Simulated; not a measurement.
Two states of EuPt2

```
Pt Eu
1.0
     0.00000    3.80952    3.80952
     7.61903    0.00000    7.61903
     3.80952    3.80952    0.00000
Pt Eu
8 4
Direct
  0.62500 0.31250 0.62500
  0.62500 0.81250 0.62500
  0.12500 0.31250 0.62500
  0.12500 0.81250 0.62500
  0.62500 0.31250 0.12500
  0.62500 0.81250 0.12500
  0.62500 0.06250 0.62500
  0.62500 0.56250 0.62500
  0.00000 0.00000 0.00000
  0.00000 0.50000 0.00000
  0.25000 0.12500 0.25000
  0.25000 0.62500 0.25000
```

Single point with PBE. Cutoff 420 eV, PAW datasets, 4×2×4 Γ-centred k mesh, fermi-dirac filling (width 0.1 eV).

State A: Eu9 up, Eu10 down, Eu11 up, Eu12 down (collinear spin). State B: Eu9 up, Eu10 up, Eu11 up, Eu12 up (collinear spin).

Task: Which state is lower, and how do they differ?

Result: State B is lower by 6.0 meV an atom at zero smearing; in free energy at this smearing B lies -5.4 meV an atom from A. So small a gap isn't resolved on this mesh where a state is a metal.

| state | free energy (meV/atom) | largest moment in a small sphere (μB) | net moment (μB/cell) | gap on mesh (eV) | pressure (GPa) | largest force (eV/Å) |
| --- | --- | --- | --- | --- | --- | --- |
| A | 5.4 | 6.62 | 0.00 | metal | 10.8 | 0.02 |
| B | 0.0 | 6.66 | 27.26 | metal | 10.8 | 0.00 |

Origin: a database entry at a rescaled volume. Caveats: the k mesh is coarse if the cell is a metal; atoms or cell far from equilibrium; f shells without a U or exact exchange are poorly placed.

Cost: of two timed runs behind this (inputs of 12 atoms), the shorter took 41 s of wall time and the longer 64 s, on 2 threads (processor not recorded). The program was a development build.
